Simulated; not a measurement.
**MgSe: a vibration from a frozen displacement**

These are results of DFT PBE, scalar-relativistic, plane waves, PAW, not measurements. Settings: plane waves to 420 eV, k-mesh 8×8×8 (Γ-centred), Gaussian smearing 0.05 eV. No spin polarisation. Energies are free energies at this smearing, counted from the undisturbed cell; pressure is positive in compression.

The undisturbed cell (as given, not relaxed at this level; it stands at 2.0 GPa):

```
Mg Se
1.0
     0.00000    2.72550    2.72550
     2.72550    0.00000    2.72550
     2.72550    2.72550    0.00000
Mg Se
1 1
Direct
  0.00000 0.00000 0.00000
  0.50000 0.50000 0.50000
```

Every Se atom is moved by x along the Cartesian unit vector (0.000, 0.000, -1.000); the cell and all other atoms stay fixed. The cell's volume is 40.49 Å³; the moved atoms weigh 78.971 u together and the others 24.305 u. Some rows repeat others by symmetry and weren't run.

| x (Å) | ΔE (meV/cell) | total force on the moved atoms along the move (eV/Å) | pressure (GPa) |
| --- | --- | --- | --- |
| -0.3000 | 141.02 | 1.1414 | 4.5425 |
| -0.2625 | 102.58 | 0.9152 | 3.9242 |
| -0.2250 | 71.96 | 0.7231 | 3.4031 |
| -0.1875 | 47.98 | 0.5598 | 2.9728 |
| -0.1500 | 29.67 | 0.4201 | 2.6279 |
| -0.1125 | 16.24 | 0.2990 | 2.3640 |
| -0.0750 | 7.08 | 0.1917 | 2.1779 |
| -0.0375 | 1.75 | 0.0936 | 2.0671 |
| 0.0000 | 0.00 | 0.0000 | 2.0304 |
| 0.0375 | 1.75 | -0.0936 | 2.0671 |
| 0.0750 | 7.08 | -0.1917 | 2.1779 |
| 0.1125 | 16.24 | -0.2990 | 2.3640 |
| 0.1500 | 29.67 | -0.4201 | 2.6279 |
| 0.1875 | 47.98 | -0.5598 | 2.9728 |
| 0.2250 | 71.96 | -0.7231 | 3.4031 |
| 0.2625 | 102.58 | -0.9152 | 3.9242 |
| 0.3000 | 141.02 | -1.1414 | 4.5425 |

**Question.** What frequency belongs to this motion?

**Answer.** The force constant is k = −dF/dx = 2.496 eV/Å², from the parabola through x = -0.0375, 0 and 0.0375. In every cell the moved atoms swing against the rest, so the mass is μ = m₁m₂/(m₁ + m₂) = 18.585 u, and ν̃ = 521.5 cm⁻¹ × √(|k|/μ) = 191 cm⁻¹, at this cell's pressure of 2.0 GPa. To first order in x, and within 1 %, the force on every atom lies along the move and, within each of the two groups, in proportion to the atom's mass, so this is itself a mode at the zone centre of this cell, taken without macroscopic field (the transverse frequency in a polar insulator).

**Question.** How far does the harmonic law reach?

**Answer.** At x = -0.300 Å, kx²/2 = 112.32 meV against the computed 141.02 meV (+25.6 %): the well stiffens in this direction at large amplitude.

**Question.** The pressure changes with x². What does that say about the frequency under compression?

**Answer.** With E = k(V)x²/2, k ∝ V^(−2γ) and x scaling with the cell as V^(1/3), P − P0 = −∂E/∂V = (2γ − 2/3) ΔE/V. At x = 0.0750 Å, V(P − P0) = 40.49 × 0.14749 / 160.2 eV = 37.27 meV and ΔE = 7.08 meV, so γ = 1/3 + V(P − P0)/(2ΔE) = 2.97. This is the Grüneisen parameter of the motion under uniform scaling of the cell: shrinking the cell evenly by 1 % in volume raises the frequency by about 2.97 %.

Timing: 9 of the runs behind this (PBE single point; inputs of 2 atoms) took 1.3 to 4.1 s of wall time each (median 3.6 s), on one thread of Arm Neoverse V1. Launch command: `dft run input.yaml --threads 1 --pin off --max-ram 2560MiB --backend cpu --events-out ev --progress --plain --runs-dir out`. The hosts were shared with other jobs. The program was a development build.
